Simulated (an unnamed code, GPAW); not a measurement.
Cost and result for the band gap of BaBrF

Space group P4/nmm:1 (No. 129). a = 4.508 Å, b = 4.508 Å, c = 7.441 Å, α = 90.00°, β = 90.00°, γ = 90.00°
```json
{"atom": "Ba", "site": "2c", "symmetry": "4mm", "x": "0.0000", "y": "0.5000", "z": "0.8089"}
{"atom": "Br", "site": "2c", "symmetry": "4mm", "x": "0.0000", "y": "0.5000", "z": "0.3503"}
{"atom": "F", "site": "2a", "symmetry": "-4m2", "x": "0.5000", "y": "0.5000", "z": "0.0000"}
```

| rung | level | program and potentials | cutoff (eV) | k mesh | task | core time | chip | band gap (eV) | notes |
| --- | --- | --- | --- | --- | --- | --- | --- | --- | --- |
| GGA | PBEsol | GPAW, PAW data sets generated for this functional | 800 | 6 × 6 × 4 | single point | - | - | 4.74 | - |
| LDA | LDA | unnamed code, all-electron LAPW, scalar-relativistic | - | 6 × 6 × 4 | band structure | 1.7 min | AMD EPYC 7R43 Zen 3 | 4.63 | - |
| GGA | PBEsol | unnamed code, all-electron LAPW, scalar-relativistic | - | 6 × 6 × 4 | band structure | 1.8 min | AMD EPYC 7R43 Zen 3 | 4.72 | - |
| GGA | PBEsol | GPAW, PAW data sets generated for this functional | 800 | 4 × 4 × 3 | band structure | - | - | 4.74 | - |
| LDA | LDA | GPAW, the program's PAW data sets (release 1.2.1) made for this functional | 800 | 4 × 4 × 3 | band structure | - | - | 4.64 | - |

Times are single runs on shared hosts, so they are rough; meshes, cutoffs and the tasks' sizes weigh on the time. All rows: no spin polarisation. Gaps are the least found on the k mesh or the band path, and a mesh can miss the band edges. The cell comes from a database and isn't always the measured one. Meshes differ between rows, which moves values too. All levels ran on this one cell, unrelaxed unless noted. Meshes are those of the run's cell of 6 atoms unless a note names another. Misses use the values as printed. Runs on faulty files, with rough fits or with known faults for this quantity aren't shown. PBE isn't shown for this crystal. No row holds spin-orbit coupling.

Measured: 8.3 eV (pmc:11243451, doi:10.3390/ma17133340).

**Question.** Which of the runs comes within 0.3 eV of the measured band gap?

**Answer.** None of them does; the nearest misses by -3.56 eV. LDA and GGA gaps fall short mostly because these functionals lack the derivative discontinuity; the runs are for a static lattice, while measurements hold temperature and zero-point motion; rows without SOC leave out spin-orbit coupling, which moves the band edges where heavy atoms are present.
